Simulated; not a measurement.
Point defect: Co on a Zr site in ZrO2

Level of theory: DFT PBE, scalar-relativistic, plane waves, PAW. (420 eV cutoff, 2×2×2 k-mesh, Gaussian smearing of 0.01 eV, collinear spin)

Host crystal, relaxed:

```
CELL_PARAMETERS angstrom
0.00000 2.55791 2.55791
2.55791 0.00000 2.55791
2.55791 2.55791 0.00000
ATOMIC_POSITIONS crystal
Zr 0.00000 0.00000 0.00000
O 0.25000 0.25000 0.25000
O 0.75000 0.75000 0.75000
```

Supercell of 24 atoms, rows in host cell vectors: 2 -2 0; 2 0 -2; 2 0 0. Atoms relax at the host's cell from a start displaced at random by 0.05 Å near the defect, so other minima may exist. The cell is small, so energies carry finite-size errors of tenths of an eV. The host's Kohn–Sham gap is 3.32 eV. Atoms are taken from and returned to the elements' standard states. Charged cells are corrected for image charges with the computed static dielectric tensor (mean 48.3) and aligned with the host's potential at far atoms (alignment terms reach 0.67 eV; the program doubts the alignment in some charges, where it is up to 0.67 eV). No band-filling term is added, and the Fermi level counts from the host's valence band top.

Defect: Co on a Zr site at (0.000, 0.000, 0.000) of the host cell.

What is the formation energy of the neutral defect?

8.57 eV.

Does the neutral defect carry a moment, and how do its surroundings relax?

It changes the cell's moment by 5.00 μB. The nearest neighbours before are 8 O at 2.21 Å; after relaxation the atoms near the site are 4 O at 1.86 Å, 4 O at 2.60 Å; the largest move is 0.38 Å.

Charges +1, 0, -1 were computed. Which is stable where in the gap?

Among the charges computed the stable one is 0 at the valence band top, changing to -1 at 0.61 eV. In charge +1 the extra carrier would gain by moving to a band edge of the host, so it isn't bound in the gap. In charge +1 the cell has partly filled bands: a level of the defect may be part filled, the carrier may sit in the host's bands, or levels may cross between the k points, so transitions that involve it are doubtful. Without the alignment that the program doubts, the level (0/-1) would lie at -0.03 eV, outside the gap, so these runs don't decide whether the defect changes charge there. Levels between neighbouring charges: (+1/0) -0.35 eV, (0/-1) 0.61 eV.

Time and hardware: 7 of the runs behind this (inputs of 2 to 24 atoms) took 0.93 s to 2.8 min of wall time each (median 45 s), on 1 to 4 threads of Arm Neoverse V1 or Intel Xeon 6975P-C (Granite Rapids), where recorded. Of these: PBE single point, 0.93 s on 4 threads; PBE relaxation (3 runs), 2.5 to 2.8 min each on 4 threads. Launch command of the longest: `dft run input.yaml --threads 4 --pin off --max-ram 10240MiB --backend cpu --events-out ev --progress --plain --runs-dir out`. This isn't a like-for-like benchmark. Some machines were shared, so the times are rough. The program was a development build.
